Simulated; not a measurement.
This script for a relaxation followed by a look at the electronic structure of AlCu, space group Pm-3m with the Python package of the program (0.2.0) holds a mistake.

Script `alcu_pipeline.py`:
```python
import logging
import sys

import dft
from ase import Atoms
import numpy as np

logging.basicConfig(stream=sys.stdout, format="%(name)s: %(message)s")
log = logging.getLogger("run")
log.setLevel(logging.INFO)


def count_gap(report):
    # lowest empty less highest filled band, counting bands; zero where they overlap
    return max(report.get("gap_by_band_count_ev") or 0.0, 0.0)


def setup_for(crystal, spacing):
    return (
        crystal.calculation()
        .basis(500)
        .pseudopotentials("paw")
        .scf(tolerance=1e-09)
        .functional("r2scan")
        .occupations("fermi_dirac", width=0.05)
        .kpoints(spacing=spacing)
    )

atoms = Atoms(
    ["Al", "Cu"],
    scaled_positions=[
        [0.0, 0.0, 0.0],
        [0.5, 0.5, 0.5],
    ],
    cell=[
        [2.997509, 0.0, 0.0],
        [0.0, 2.997509, 0.0],
        [0.0, 0.0, 2.997509],
    ],
    pbc=True,
)
structure = dft.Crystal.from_ase(atoms)

relaxed = setup_for(structure, 0.3).relax(cell=True, force_tolerance=0.02, max_steps=40).checkpoint(write="relax.run", compress=False).run()
cell = np.asarray(relaxed.lattice.cell_ang)
print("relaxed edges (A):", np.linalg.norm(cell, axis=1).round(4), " volume:", round(abs(np.linalg.det(cell)), 3), "A^3")
for site in relaxed.lattice.sites:
    print(" ", site.symbol, np.round(site.position_frac, 4) + 0.0)

final = dft.Crystal.from_checkpoint("relax.run")
done = setup_for(final, 0.22).functional("lda").stress().band_table().density_of_states(energy_step=0.05).run(nproc=4)
summary = done.report
dos = done.density_of_states()
log.info(f"pressure at the relaxed cell {np.trace(summary['stress_gpa']) / 3:.3f} GPa, gap by band count {count_gap(summary):.3f} eV")
if count_gap(summary) == 0:
    print("states/eV at the Fermi level:", round(float(np.interp(dos.fermi_ev, dos.energies_ev, dos.spin_summed_g_bin_mean_per_ev)), 3))
```

Output of `python alcu_pipeline.py`:
```text
DeckWarning: relax.cell: scf.convergence.dr2_threshold = 1e-9 eV is looser than the 2e-10 eV advised for a relaxation that steers and ends on the stress (1e-10 eV for each atom of the cell: 2). What an SCF threshold leaves in a stress goes as its square root, and in the free energy as the threshold itself, and one threshold admits the most on a small cell: of the crystals measured, under no hybrid functional and no lock of the moments, on runs that ended without the residual-converged pass, on stresses that held no estimate of that error, the worst erred by over 100 MPa in a component at 1e-7 eV an atom and by under 5 at 1e-10. Set scf.convergence.dr2_threshold to 2e-10 eV or tighter. The threshold is an SCF's pass mark: one that does not reach it within its budget of iterations ends unconverged, or closes short of it on a stop that the run arms, and scf.convergence.dr2_threshold's page says what that costs each kind of run
relaxed edges (A): [2.9612 2.9612 2.9612]  volume: 25.965 A^3
  Al [0. 0. 0.]
  Cu [0.5 0.5 0.5]
DeckWarning: crystal.checkpoint: the structure is that of relax.run, a `relax` run, at its step 4: its result, under r2scan at a charge of 0 e; 2 atoms read, 0 with a starting moment [...]
Traceback (most recent call last):
  File "alcu_pipeline.py", line 51, in <module>
    done = setup_for(final, 0.22).functional("lda").stress().band_table().density_of_states(energy_step=0.05).run(nproc=4)
TypeError: Calculation.run() got an unexpected keyword argument 'nproc'
```
(Warnings from the package without file and line, shortened.)

Find the fault and give the corrected script.

The fault: run() has no such keyword. The change:

```diff
--- before
+++ after
@@ -50,3 +50,3 @@
 final = dft.Crystal.from_checkpoint("relax.run")
-done = setup_for(final, 0.22).functional("lda").stress().band_table().density_of_states(energy_step=0.05).run(nproc=4)
+done = setup_for(final, 0.22).functional("lda").stress().band_table().density_of_states(energy_step=0.05).run()
 summary = done.report
```

With that change:

```console
$ python alcu_pipeline.py
DeckWarning: relax.cell: scf.convergence.dr2_threshold = 1e-9 eV is looser than the 2e-10 eV advised for a relaxation that steers and ends on the stress (1e-10 eV for each atom of the cell: 2). What [...]
relaxed edges (A): [2.9612 2.9612 2.9612]  volume: 25.965 A^3
  Al [0. 0. 0.]
  Cu [0.5 0.5 0.5]
DeckWarning: crystal.checkpoint: the structure is that of relax.run, a `relax` run, at its step 4: its result, under r2scan at a charge of 0 e; 2 atoms read, 0 with a starting moment [...]
DeckWarning: output.stress: scf.convergence.dr2_threshold = 1e-9 eV is looser than the 2e-10 eV advised for a printed stress (1e-10 eV for each atom of the cell: 2). What an SCF threshold leaves in a [...]
run: pressure at the relaxed cell -4.363 GPa, gap by band count 0.000 eV
states/eV at the Fermi level: 0.513
```
(Warnings from the package without file and line, shortened.)

Notes:
- The mesh is modest for a metal, so energies can be off by several to tens of meV an atom and pressures by half a GPa or more; differences at equal mesh fare better.
- An absolute Fermi energy rests on an arbitrary zero of the periodic potential and has no direct meaning.
- A gap by band count of zero or less means overlapping bands, a metal.
- The structure comes from a database of computed cells and needn't be a stable or known phase.
- Gaps and levels are Kohn-Sham values on a finite set of k-points.
- Where the second run takes another functional or mesh than the relaxation, its pressure isn't zero; pressure is positive in compression.
- The computed bands are complete only to about 2.3 eV above the Fermi level; beyond that the density of states is undercounted.
- Timing: 9.5 s on 1 thread of Arm Neoverse V2 (shared host), peak memory 0.42 GiB.
